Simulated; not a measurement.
**In2Au: the effect of functional**

Crystal: In2Au.

```
CELL_PARAMETERS angstrom
0.00000 3.25100 3.25100
3.25100 0.00000 3.25100
3.25100 3.25100 0.00000
ATOMIC_POSITIONS crystal
Au 0.00000 0.00000 0.00000
In 0.75000 0.75000 0.75000
In 0.25000 0.25000 0.25000
```

Alike in all runs:

| Item | Value |
| --- | --- |
| Program | unnamed code |
| Task | band structure |
| Potentials or basis | built-in PAW |
| k mesh | 4 × 4 × 4 |
| Occupations | fermi-dirac, width 0.05 eV |
| Spin | no spin polarisation |

Question: One run gave: pressure 2.7 GPa. Which functional did it use?
A. PBEsol
B. r2SCAN
C. LDA

Answer: B.

| functional | cutoff | pressure (GPa) |
| --- | --- | --- |
| LDA | 420 eV (not typed: the program's choice for these potentials) | -1.2 |
| PBEsol | 420 eV (not typed: the program's choice for these potentials) | 1.2 |
| r2SCAN | 500 eV (not typed: the program's choice for these potentials) | 2.7 |

Caveats: all runs use coarse meshes; the PAW data sets come from PBE, with cores solved anew for the run's functional, which leaves a small shift of forces and pressure.

Wall time of the runs with 3 atoms in the input: PBEsol band structure, 4.2 s; LDA band structure, 6.6 s; r2SCAN band structure, 8.2 s. They ran on 2 threads of Arm Neoverse V2. The times give a sense of scale, and aren't a controlled comparison. The hosts were shared with other jobs. The program was a development build.
